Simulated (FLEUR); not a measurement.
# Sn2Ir (Fm-3m) in FLEUR: notebook

Runs on Sn2Ir. Level: Wu-Cohen GGA. Tasks: band structure, equation of state.

Everything below comes from runs of FLEUR MaX-R8.1 (later development tree). Logs are shortened: lines on timing, memory, paths and dates and some standing lists are left out, and cuts for length are marked.

## Step 1: The crystal as given

It takes space group Fm-3m (No. 225, cubic). Conventional cell: a = 6.338 Å, b = 6.338 Å, c = 6.338 Å, α = 90.00°, β = 90.00°, γ = 90.00°. Around Ir (site symmetry m-3m) lie 8 Sn at 2.74 Å. Sn (site symmetry -43m) has 4 Ir at 2.74 Å as nearest neighbours.

## Step 2: Band structure, Wu-Cohen GGA

The input, inp.xml:

```xml
<?xml version="1.0" encoding="UTF-8" standalone="no"?>
<fleurInput fleurInputVersion="0.39">
   <comment>
      Sn2Ir                                                                                               
   </comment>
   <calculationSetup>
      <cutoffs Kmax="4.41" Gmax="13.7" GmaxXC="13.7" numbands="0"/>
      <scfLoop itmax="60" minDistance="0.00001" maxIterBroyd="15" imix="Anderson" alpha="0.05" precondParam="0.0" spinf="2.0" sdNocoIR="T"/>
      <coreElectrons ctail="T" frcor="F" kcrel="0" coretail_lmax="0"/>
      <xcFunctional name="wc" relativisticCorrections="F"/>
      <magnetism jspins="1"/>
      <soc l_soc="F" theta="0.0" phi="0.0" spav="F"/>
      <expertModes spex="0" secvar="F"/>
      <geometryOptimization l_f="F" forcealpha="1.0" forcemix="BFGS" epsdisp="0.00001" epsforce="0.00001"/>
      <ldaU l_linMix="F" mixParam="0.05" spinf="1.0"/>
   </calculationSetup>
   <cell>
      <bzIntegration valenceElectrons="75.0" mode="hist" fermiSmearingEnergy="0.00183747">
         <kPointListSelection listName="default-1"/>
         <!-- k-points included here -->
         <xi:include xmlns:xi="http://www.w3.org/2001/XInclude" href="kpts.xml"> </xi:include>
      </bzIntegration>
      <!-- symmetry operations included here -->
      <xi:include xmlns:xi="http://www.w3.org/2001/XInclude" href="sym.xml"> </xi:include>
      <bulkLattice scale="1.0">
[... 36 lines left out ...]
         <lo type="SCLO" l="0" n="4" eDeriv="0"/>
         <lo type="SCLO" l="1" n="4" eDeriv="0"/>
         <lo type="SCLO" l="1" n="4" eDeriv="1"/>
         <lo type="SCLO" l="2" n="4" eDeriv="2"/>
         <lo type="SCLO" l="3" n="4" eDeriv="2"/>
      </species>
   </atomSpecies>
   <atomGroups>
      <atomGroup species="Iridium (Ir)">
         <relPos label="                   1">.0000000000 .0000000000 .0000000000</relPos>
         <force calculate="T" relaxXYZ="TTT"/>
      </atomGroup>
      <atomGroup species="Tin (Sn)">
         <relPos label="                   2">-1.000/4.000 -1.000/4.000 -1.000/4.000</relPos>
         <relPos label="                   3">1.000/4.000 1.000/4.000 1.000/4.000</relPos>
         <force calculate="T" relaxXYZ="TTT"/>
      </atomGroup>
   </atomGroups>
   <output dos="F" band="F" slice="F">
      <checks vchk="F" cdinf="F"/>
      <bandDOS minEnergy="-.5*Htr" maxEnergy="0.5*Htr" sigma="0.015" storeEVData="T"/>
      <vacuumDOS vacdos="F" integ="F" star="F" nstars="0" locx1="0.0" locy1="0.0" locx2="0.0" locy2="0.0" nstm="0" tworkf="0.0"/>
      <unfoldingBand unfoldBand="F" supercellX="1" supercellY="1" supercellZ="1"/>
      <plotting iplot="0" polar="F">
         <plot TwoD="T" vec1="  1.0  0.0  0.0" vec2="  0.0  1.0  0.0" vec3="  0.0  0.0  1.0" zero="  0.0  0.0  0.0" file="plot"/>
      </plotting>
      <chargeDensitySlicing numkpt="0" minEigenval="0.0" maxEigenval="0.0" nnne="0" pallst="F"/>
      <specialOutput eonly="F"/>
      <moessbauerParams electricFieldGradient="T" isomerShift="T" coreHyperfine="T" valenceHyperfine="T"/>
      <magneticCircularDichroism mcd="F" energyLo="-10.0" energyUp="0.0"/>
   </output>
  <!-- We include the file relax.xml here to enable relaxations (see documentation) -->
  <xi:include xmlns:xi="http://www.w3.org/2001/XInclude" href="relax.xml"> <xi:fallback/> </xi:include>
</fleurInput>
```

The input, crystal.txt:

```
Sn2Ir
&input cartesian=F /
0.0000000000  3.1690000000  3.1690000000
3.1690000000  0.0000000000  3.1690000000
3.1690000000  3.1690000000  0.0000000000
1.8897261246
1.0 1.0 1.0

3
77 0.0000000000  0.0000000000  0.0000000000
50 0.7500000000  0.7500000000  0.7500000000
50 0.2500000000  0.2500000000  0.2500000000

&kpt div1=7 div2=7 div3=7 gamma=T /
```

The input, inp.xml (bands):

```
<?xml version="1.0" encoding="UTF-8" standalone="no"?>
<fleurInput fleurInputVersion="0.39">
   <comment>
      Sn2Ir                                                                                               
   </comment>
   <calculationSetup>
      <cutoffs Kmax="4.41" Gmax="13.7" GmaxXC="13.7" numbands="0"/>
      <scfLoop itmax="60" minDistance="0.00001" maxIterBroyd="15" imix="Anderson" alpha="0.05" precondParam="0.0" spinf="2.0" sdNocoIR="T"/>
      <coreElectrons ctail="T" frcor="F" kcrel="0" coretail_lmax="0"/>
      <xcFunctional name="wc" relativisticCorrections="F"/>
      <magnetism jspins="1"/>
      <soc l_soc="F" theta="0.0" phi="0.0" spav="F"/>
      <expertModes spex="0" secvar="F"/>
      <geometryOptimization l_f="F" forcealpha="1.0" forcemix="BFGS" epsdisp="0.00001" epsforce="0.00001"/>
      <ldaU l_linMix="F" mixParam="0.05" spinf="1.0"/>
   </calculationSetup>
   <cell>
      <bzIntegration valenceElectrons="75.0" mode="hist" fermiSmearingEnergy="0.00183747">
         <kPointListSelection listName="path-1"/>
         <!-- k-points included here -->
         <xi:include xmlns:xi="http://www.w3.org/2001/XInclude" href="kpts.xml"> </xi:include>
      </bzIntegration>
      <!-- symmetry operations included here -->
      <xi:include xmlns:xi="http://www.w3.org/2001/XInclude" href="sym.xml"> </xi:include>
      <bulkLattice scale="1.0">
[... 35 lines left out ...]
         <energyParameters s="5" p="5" d="4" f="4"/>
         <lo type="SCLO" l="0" n="4" eDeriv="0"/>
         <lo type="SCLO" l="1" n="4" eDeriv="0"/>
         <lo type="SCLO" l="1" n="4" eDeriv="1"/>
         <lo type="SCLO" l="2" n="4" eDeriv="2"/>
         <lo type="SCLO" l="3" n="4" eDeriv="2"/>
      </species>
   </atomSpecies>
   <atomGroups>
      <atomGroup species="Iridium (Ir)">
         <relPos label="                   1">.0000000000 .0000000000 .0000000000</relPos>
         <force calculate="T" relaxXYZ="TTT"/>
      </atomGroup>
      <atomGroup species="Tin (Sn)">
         <relPos label="                   2">-1.000/4.000 -1.000/4.000 -1.000/4.000</relPos>
         <relPos label="                   3">1.000/4.000 1.000/4.000 1.000/4.000</relPos>
         <force calculate="T" relaxXYZ="TTT"/>
      </atomGroup>
   </atomGroups>
   <output dos="F" band="T" slice="F">
      <checks vchk="F" cdinf="F"/>
      <bandDOS minEnergy="-.5*Htr" maxEnergy="0.5*Htr" sigma="0.015" storeEVData="T"/>
      <vacuumDOS vacdos="F" integ="F" star="F" nstars="0" locx1="0.0" locy1="0.0" locx2="0.0" locy2="0.0" nstm="0" tworkf="0.0"/>
      <unfoldingBand unfoldBand="F" supercellX="1" supercellY="1" supercellZ="1"/>
      <plotting iplot="0" polar="F">
         <plot TwoD="T" vec1="  1.0  0.0  0.0" vec2="  0.0  1.0  0.0" vec3="  0.0  0.0  1.0" zero="  0.0  0.0  0.0" file="plot"/>
      </plotting>
      <chargeDensitySlicing numkpt="0" minEigenval="0.0" maxEigenval="0.0" nnne="0" pallst="F"/>
      <specialOutput eonly="F"/>
      <moessbauerParams electricFieldGradient="T" isomerShift="T" coreHyperfine="T" valenceHyperfine="T"/>
      <magneticCircularDichroism mcd="F" energyLo="-10.0" energyUp="0.0"/>
   </output>
  <!-- We include the file relax.xml here to enable relaxations (see documentation) -->
  <xi:include xmlns:xi="http://www.w3.org/2001/XInclude" href="relax.xml"> <xi:fallback/> </xi:include>
</fleurInput>
```

Potentials or basis: all-electron, FLAPW.

On the command line:

```bash
$ inpgen -f crystal.txt -profile fastHighL
$ # inp.xml edited to the form shown
$ fleur_MPI
$ fleur_MPI   # second run, on inp.xml (bands)
```

Standard output:

```text
Welcome to FLEUR        (www.flapw.de)
      MaX-Release 8.1          (www.max-centre.eu)

 ========== k-point set info ==========
 Selected k-point list: default-1
 k-point list type: mesh
 7 x 7 x 7
 Number of k points: 20

 ------------Calculation Setup---------------------------
 Number of MPI-tasks      :            1
 Number of PE/node        :            1
 Number of OMP-threads    :            1
 Most efficient MPI parallelization for:
           1           2           4           5          10          20
 Additional eigenvalue parallelization possible
 Number of basis functions:          779
 Approximate size of matrices (H+S) per k-point:         0.009 GB
 --------------------------------------------------------
 Iteration:     1   Distance:      10.88823962 me/bohr^3
 Iteration:     2   Distance:       9.54509206 me/bohr^3
 Iteration:     3   Distance:       6.74176979 me/bohr^3
 Iteration:     4   Distance:       3.89212113 me/bohr^3
 Iteration:     5   Distance:       3.15189657 me/bohr^3
 Iteration:     6   Distance:       0.50162503 me/bohr^3
 Iteration:     7   Distance:       0.51952401 me/bohr^3
 Iteration:     8   Distance:       0.07801878 me/bohr^3
 Iteration:     9   Distance:       0.05066624 me/bohr^3
 Iteration:    10   Distance:       0.00791949 me/bohr^3
 Iteration:    11   Distance:       0.00806519 me/bohr^3
 Iteration:    12   Distance:       0.00490403 me/bohr^3
 Iteration:    13   Distance:       0.00021364 me/bohr^3
 Iteration:    14   Distance:       0.00018215 me/bohr^3
 Iteration:    15   Distance:       0.00006167 me/bohr^3
 Iteration:    16   Distance:       0.00004868 me/bohr^3
 Iteration:    17   Distance:       0.00002541 me/bohr^3
 Iteration:    18   Distance:       0.00001120 me/bohr^3
 Iteration:    19   Distance:       0.00000212 me/bohr^3

 ********************************************************************
 Run finished successfully
 Stop message:
   all done
 ********************************************************************
```

It took 1.9 min on 1 thread of Arm Neoverse V2, shared host; peak memory 0.08 GiB.

What came out:

```
Free energy                                           : -822156.6285 eV
Band gap along the path                               : none (metal or under the smearing width)
Valence electrons inside the program's atomic spheres : Ir 29.94; Sn 19.18 (radii Ir 2.59, Sn 2.22 bohr)
```

Levels at the corners of the path, in eV from the Fermi level:
```csv
point,band 35,band 36,band 37,band 38,band 39,band 40,band 41,band 42
Γ,-2.12,-2.12,3.63,3.63,3.63,3.95,3.95,3.95
X,-2.47,-2.47,-2.16,-1.96,1.31,3.33,8.19,8.19
W,-2.49,-2.45,-2.00,-0.79,3.40,3.40,5.49,5.86
K,-2.70,-2.17,-1.50,-1.16,1.89,4.69,5.63,6.04
Γ,-2.12,-2.12,3.63,3.63,3.63,3.95,3.95,3.95
L,-2.05,-2.05,-0.03,-0.03,1.28,2.61,4.19,4.19
U,-2.70,-2.17,-1.50,-1.16,1.89,4.69,5.63,6.04
W,-2.49,-2.45,-2.00,-0.79,3.40,3.40,5.49,5.86
L,-2.05,-2.05,-0.03,-0.03,1.28,2.61,4.19,4.19
K,-2.70,-2.17,-1.50,-1.16,1.89,4.69,5.63,6.04
U,-2.70,-2.17,-1.50,-1.16,1.89,4.69,5.63,6.04
X,-2.47,-2.47,-2.16,-1.96,1.31,3.33,8.19,8.19
```

Core levels (eV from the Fermi level):
| atom | levels |
| --- | --- |
| 1 Ir | 1s1/2 -76009.5, 2s1/2 -13281.6, 2p1/2 -12722.6, 2p3/2 -11094.6, 3s1/2 -3101.5, 3p1/2 -2851.1, 3p3/2 -2494.7, 4s1/2 -656.6, 3d3/2 -2076.6, 3d5/2 -1999.6, 4p1/2 -551.0, 4p3/2 -466.7, 4d3/2 -293.5, 4d5/2 -277.9 |
| 2 Sn | 1s1/2 -28987.2, 2s1/2 -4370.8, 2p1/2 -4083.2, 2p3/2 -3852.6, 3s1/2 -839.6, 3p1/2 -722.7, 3p3/2 -680.6, 3d3/2 -473.6, 3d5/2 -464.9 |
| 3 Sn | 1s1/2 -28987.2, 2s1/2 -4370.8, 2p1/2 -4083.2, 2p3/2 -3852.6, 3s1/2 -839.6, 3p1/2 -722.7, 3p3/2 -680.6, 3d3/2 -473.6, 3d5/2 -464.9 |

Caveat: spin-orbit coupling is left out, which moves the levels of the heavy elements.

## Step 3: Equation of state, Wu-Cohen GGA, 19.94 Å³/atom (volume scaled by 0.94)

Changes to inp.xml since step 2:

```diff
@@ -6,3 +6,3 @@
    <calculationSetup>
-      <cutoffs Kmax="4.41" Gmax="13.7" GmaxXC="13.7" numbands="0"/>
+      <cutoffs Kmax="4.56" Gmax="14.1" GmaxXC="14.1" numbands="0"/>
       <scfLoop itmax="60" minDistance="0.00001" maxIterBroyd="15" imix="Anderson" alpha="0.05" precondParam="0.0" spinf="2.0" sdNocoIR="T"/>
@@ -24,3 +24,3 @@
       <xi:include xmlns:xi="http://www.w3.org/2001/XInclude" href="sym.xml"> </xi:include>
-      <bulkLattice scale="1.0">
+      <bulkLattice scale="0.9795861087">
          <bravaisMatrix>
@@ -34,3 +34,3 @@
       <species name="Iridium (Ir)" element="Ir" atomicNumber="77">
-         <mtSphere radius="2.59" gridPoints="857" logIncrement="0.016"/>
+         <mtSphere radius="2.51" gridPoints="857" logIncrement="0.016"/>
          <atomicCutoffs lmax="10" lnonsphr="10"/>
@@ -52,3 +52,3 @@
       <species name="Tin (Sn)" element="Sn" atomicNumber="50">
-         <mtSphere radius="2.22" gridPoints="735" logIncrement="0.017"/>
+         <mtSphere radius="2.15" gridPoints="735" logIncrement="0.017"/>
          <atomicCutoffs lmax="9" lnonsphr="9"/>
```

Potentials or basis: all-electron, FLAPW.

On the command line:

```bash
$ inpgen -f crystal.txt -profile fastHighL
$ # inp.xml edited to the form shown
$ fleur_MPI
```

Wall time 1.8 min (1 thread of Arm Neoverse V2, shared host); peak memory 0.08 GiB.

The run converged. Its results:

* Free energy: -822156.4923 eV
* Band gap on the k mesh: none (metal or under the smearing width)
* Valence electrons inside the program's atomic spheres: Ir 29.75; Sn 19.01 (radii Ir 2.51, Sn 2.15 bohr)

## Step 4: Equation of state, Wu-Cohen GGA, 20.37 Å³/atom (volume scaled by 0.96)

Changes to inp.xml since step 3:

```diff
@@ -24,3 +24,3 @@
       <xi:include xmlns:xi="http://www.w3.org/2001/XInclude" href="sym.xml"> </xi:include>
-      <bulkLattice scale="0.9795861087">
+      <bulkLattice scale="0.9864848297">
          <bravaisMatrix>
```

On the command line:

```bash
$ inpgen -f crystal.txt -profile fastHighL
$ # inp.xml edited to the form shown
$ fleur_MPI
```

Run time: 1.8 min. Hardware: 1 thread of Arm Neoverse V2, shared host; peak memory 0.08 GiB.

The run converged. Its results:

```
Free energy                                           : -822156.5628 eV
Band gap on the k mesh                                : none (metal or under the smearing width)
Valence electrons inside the program's atomic spheres : Ir 29.71; Sn 19.00 (radii Ir 2.51, Sn 2.15 bohr)
```

## Step 5: Equation of state, Wu-Cohen GGA, 21.22 Å³/atom

Changes to inp.xml since step 4:

```diff
@@ -24,3 +24,3 @@
       <xi:include xmlns:xi="http://www.w3.org/2001/XInclude" href="sym.xml"> </xi:include>
-      <bulkLattice scale="0.9864848297">
+      <bulkLattice scale="1.0000000000">
          <bravaisMatrix>
```

On the command line:

```bash
$ inpgen -f crystal.txt -profile fastHighL
$ # inp.xml edited to the form shown
$ fleur_MPI
```

It took 1.9 min on 1 thread of Arm Neoverse V2, shared host; peak memory 0.09 GiB.

Results (log left out):

```
Free energy                                           : -822156.6248 eV
Band gap on the k mesh                                : none (metal or under the smearing width)
Valence electrons inside the program's atomic spheres : Ir 29.63; Sn 18.98 (radii Ir 2.51, Sn 2.15 bohr)
```

## Step 6: Equation of state, Wu-Cohen GGA, 22.07 Å³/atom (volume scaled by 1.04)

Changes to inp.xml since step 5:

```diff
@@ -24,3 +24,3 @@
       <xi:include xmlns:xi="http://www.w3.org/2001/XInclude" href="sym.xml"> </xi:include>
-      <bulkLattice scale="1.0000000000">
+      <bulkLattice scale="1.0131594038">
          <bravaisMatrix>
```

Potentials or basis: all-electron, FLAPW.

On the command line:

```bash
$ inpgen -f crystal.txt -profile fastHighL
$ # inp.xml edited to the form shown
$ fleur_MPI
```

Run time: 2.1 min. Hardware: 1 thread of Arm Neoverse V2, shared host; peak memory 0.09 GiB.

The run converged. Its results:

- Free energy: -822156.6040 eV
- Band gap on the k mesh: none (metal or under the smearing width)
- Valence electrons inside the program's atomic spheres: Ir 29.56; Sn 18.96 (radii Ir 2.51, Sn 2.15 bohr)

## Step 7: Equation of state, Wu-Cohen GGA, 22.49 Å³/atom (volume scaled by 1.06)

Changes to inp.xml since step 6:

```diff
@@ -24,3 +24,3 @@
       <xi:include xmlns:xi="http://www.w3.org/2001/XInclude" href="sym.xml"> </xi:include>
-      <bulkLattice scale="1.0131594038">
+      <bulkLattice scale="1.0196128224">
          <bravaisMatrix>
```

On the command line:

```bash
$ inpgen -f crystal.txt -profile fastHighL
$ # inp.xml edited to the form shown
$ fleur_MPI
```

It took 2.2 min on 1 thread of Arm Neoverse V2, shared host; peak memory 0.09 GiB.

It converged, with:

| Quantity | Value |
| --- | --- |
| Free energy | -822156.5680 eV |
| Band gap on the k mesh | none (metal or under the smearing width) |
| Valence electrons inside the program's atomic spheres | Ir 29.53; Sn 18.95 (radii Ir 2.51, Sn 2.15 bohr) |

## Step 8: Equation of state, Wu-Cohen GGA

Potentials or basis: all-electron, FLAPW.

No new run: the results of the series are fitted here.

What came out:

- Equilibrium volume: 21.39 Å³/atom
- Bulk modulus: 125 GPa
- Pressure derivative of the bulk modulus: 5.7 (rough: it moves with the points fitted)

Energy against volume, from the lowest point:
```tsv
volume (Å³/atom)	energy (meV/atom)
19.944	44.15
20.368	20.67
21.217	0.00
22.065	6.94
22.490	18.93
```
